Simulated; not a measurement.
# Ta2C: tests of the settings

An exercise on one series of results from a longer session: the logs are not shown, and one member is left open.

Method: DFT PBE, scalar-relativistic, plane waves, PAW for the base; runs at other levels say so in their headings and inputs.

1 further run of the same task is left out (for a known fault of the program).

## The system as given

It takes space group P-3m1 (No. 164, trigonal). The conventional cell has a = 3.106 Å, b = 3.106 Å, c = 4.946 Å, α = 90.00°, β = 90.00°, γ = 120.00°. Around Ta (site symmetry 3m) lie 3 C at 2.18 Å. Around C (site symmetry -3m) lie 6 Ta at 2.18 Å.

Structure file:

```
CELL_PARAMETERS angstrom
3.10590 0.00000 0.00000
-1.55295 2.68979 0.00000
0.00000 0.00000 4.94640
ATOMIC_POSITIONS crystal
Ta 0.33333 0.66667 0.25201
Ta 0.66667 0.33333 0.74799
C 0.00000 0.00000 0.00000
```

Source of the structure: the Crystallography Open Database. It is taken as it stands there.

## The base input

input.yaml

```yaml
crystal:
  lattice:
    - [3.1059007354, 0.0, 0.0]
    - [-1.5529503677, 2.6897889385, 0.0]
    - [0.0, 0.0, 4.9464]
  atoms:
    - { symbol: Ta, position: [0.3333333333, 0.6666666667, 0.25201] }
    - { symbol: Ta, position: [0.6666666667, 0.3333333333, 0.74799] }
    - { symbol: C, position: [0.0, 0.0, 0.0] }
basis:
  ecutwfc: 420
kpoints:
  mp_grid: { grid: [15, 15, 8] }
hamiltonian:
  xc: pbe
scf:
  occupations: { method: gaussian, width: 0.1 }
output:
  forces: true
  stress: true
  eigenvalues: true
  populations: true
```

It was run beforehand and gave: -6705.7631 eV/atom at zero smearing, pressure 4.02 GPa, largest force 0.244 eV/Å, no gap on the mesh, in 6 SCF cycles and 4.1 s.

The first run:

input.yaml

```yaml
crystal:
  lattice:
    - [3.1059007354, 0.0, 0.0]
    - [-1.5529503677, 2.6897889385, 0.0]
    - [0.0, 0.0, 4.9464]
  atoms:
    - { symbol: Ta, position: [0.3333333333, 0.6666666667, 0.25201] }
    - { symbol: Ta, position: [0.6666666667, 0.3333333333, 0.74799] }
    - { symbol: C, position: [0.0, 0.0, 0.0] }
basis:
  ecutwfc: 420
kpoints:
  mp_grid: { grid: [15, 15, 8] }
hamiltonian:
  xc: lda
scf:
  occupations: { method: gaussian, width: 0.1 }
output:
  forces: true
  stress: true
  eigenvalues: true
```

Steps of the session up to this table: Functional set to LDA; Functional: PBEsol; Functional set to r2SCAN.

One of the session's tables, all rows but one given; the rest of the session is left out.

| functional | largest force (eV/Å) |
| --- | --- |
| PBE | 0.244 |
| LDA | 0.088 |
| PBEsol | 0.049 |
| r2SCAN | ? |

Estimate the missing values for r2SCAN.

**Answer.** largest force (eV/Å): 0.268. In the column «largest force (eV/Å)» it is the highest.

Wall-clock times with 3 atoms in the input, where recorded: LDA single point, 3.3 s; PBEsol single point, 3.3 s; PBE single point, 4.1 s; r2SCAN single point, 7.9 s; PBE single point with spin-orbit coupling, 31 s. They ran on 2 threads (processor not recorded). The times give a sense of scale, and aren't a controlled comparison. The program was a development build.
